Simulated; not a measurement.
**ThN: strain and displacement**

```yaml
crystal:
  lattice:
    - [0.00000, 2.57500, 2.57500]
    - [2.57500, 0.00000, 2.57500]
    - [2.57500, 2.57500, 0.00000]
  atoms:
    - { symbol: Th, position: [0.50000, 0.50000, 0.50000] }
    - { symbol: N, position: [0.00000, 0.00000, 0.00000] }
```

Atom numbers follow the list: Th1, N2.

The cell is COD entry 1538279, as deposited and not checked against the literature; nothing was relaxed.

No spin–orbit coupling, which matters for the heavy atoms here.

All numbers below come from DFT, PBE, all-electron LAPW, scalar-relativistic.

Numerical set-up: a Γ-centred 10×10×10 k mesh, Fermi–Dirac smearing of 0.03 eV, basis error target 0.5 meV/atom, no spin polarisation.

The unchanged cell is at 2.50 GPa, so energy changes include a term −P ΔV where the volume moves.

In a metal, stresses and small energies carry noise from the k mesh.

x, y and z are the Cartesian axes of the cell as listed; fractional coordinates follow a strain, and an engineering shear is twice the off-diagonal strain component.

(1) One change gave: energy change +19 meV/atom; stress change (xx, yy, zz, yz, xz, xy) -0.08, -0.08, -0.08, -3.00, -3.00, -3.00 GPa, compression positive. Which change was it?
A. equal xy, yz and zx engineering shear strains of +4 %
B. equal xy, yz and zx engineering shear strains of -1.5 %
C. atom 1 (Th) moved by (0.2000, 0.0000, 0.0000) Å

Results:

(1) A. For equal xy, yz and zx engineering shear strains of -1.5 %: energy change +3 meV/atom; stress change (xx, yy, zz, yz, xz, xy) -0.01, -0.01, -0.01, 1.08, 1.08, 1.08 GPa, compression positive. For atom 1 (Th) moved by (0.2000, 0.0000, 0.0000) Å: energy change +63 meV/atom; stress change (xx, yy, zz, yz, xz, xy) 3.69, 0.94, 0.94, 0.00, 0.00, 0.00 GPa, compression positive; change of the force on Th1 (-1.250, 0.000, 0.000) eV/Å.

Run times: 4 timed runs behind this (inputs of 2 atoms) needed 25 to 63 s of wall time each, on one thread (processor not recorded). The program was a development build.
